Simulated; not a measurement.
Level of theory: DFT LDA, scalar-relativistic, plane waves, PAW.

Settings: cutoff 420 eV, Γ-centred mesh 12×12×6 on the computed 3-atom cell, Gaussian smearing of 0.10 eV; no spin polarisation.

```
Hf Te
1.0
     3.95096    0.00000    0.00000
    -1.97548    3.42163    0.00000
     0.00000    0.00000    6.95937
Hf Te
1 2
Direct
  0.00000 0.00000 0.00000
  0.33333 0.66667 0.24730
  0.66667 0.33333 0.75270
```

Is this geometry at equilibrium? Which atom feels the largest force?

It isn't. Atom 2 (Te) feels (0.00, 0.00, 0.11) eV/Å, 0.110 eV/Å in size, and symmetry-related atoms feel the same size.

Give all forces and the stress.

```csv
atom,Fx,Fy,Fz
Hf1,0.000,0.000,0.000
Te2,0.000,0.000,0.110
Te3,0.000,0.000,-0.110
```
Stress (GPa, compression positive):
```
-2.32  0.00  0.00
 0.00 -2.32  0.00
 0.00  0.00 -1.14
```

Spin–orbit coupling is left out, which can shift energies with elements as heavy as these. The cell holds layers, and where no dispersion correction was added their binding is poorly described.

Run time: the LDA single point behind this (3 atoms in its input) took 20 s on one thread (processor not recorded). Command: `dft run input.yaml --threads 1 --pin off --max-ram 1331MiB --backend cpu --events-out ev --progress --plain --runs-dir out`. The program was a development build.
